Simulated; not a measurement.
Input and command of a calculation (plane waves; scalar-relativistic PAW potentials unless the input names others):

```yaml
crystal:
  lattice:
    - [3.4287004765, 0.0, 0.0]
    - [0.0, 3.4287004765, 0.0]
    - [0.0, 0.0, 24.6361302632]
  atoms:
    - { symbol: Ta, position: [0.5, 0.5, 0.3084327267] }
    - { symbol: As, position: [0.0, 0.0, 0.340578097] }
    - { symbol: Ta, position: [0.0, 0.5, 0.4205536522] }
    - { symbol: As, position: [0.5, 0.0, 0.459589689] }
    - { symbol: Ta, position: [0.0, 0.0, 0.5382721779] }
    - { symbol: As, position: [0.5, 0.5, 0.5778023459] }
    - { symbol: Ta, position: [0.5, 0.0, 0.6567918349] }
    - { symbol: As, position: [0.0, 0.5, 0.6979794764] }
basis:
  ecutwfc: 420
  ecutrho_ratio: 0
kpoints:
  mp_grid: { grid: [10, 10, 1] }
hamiltonian:
  xc: pbesol
scf:
  occupations: { method: gaussian, width: 0.1 }
  max_iter: 100
output:
  forces: true
  eigenvalues: true
efield:
  axis: 3
  dipole_correction: true
  ramp_width: 0.04
```

```bash
dft run input.yaml --threads 1 --pin off --max-ram 2560MiB --backend cpu --events-out ev --progress --plain --runs-dir out
```

What is wrong with this input?

The program refuses it, because of a density cutoff too low for products of the waves, which reach up to 4 times the waves' cutoff (basis.ecutrho_ratio: not typed → 0). Without that key it is accepted.

Abridged log:
```
Error: invalid value for `basis.ecutrho_ratio`: must be in [1, 1024]; got 0
```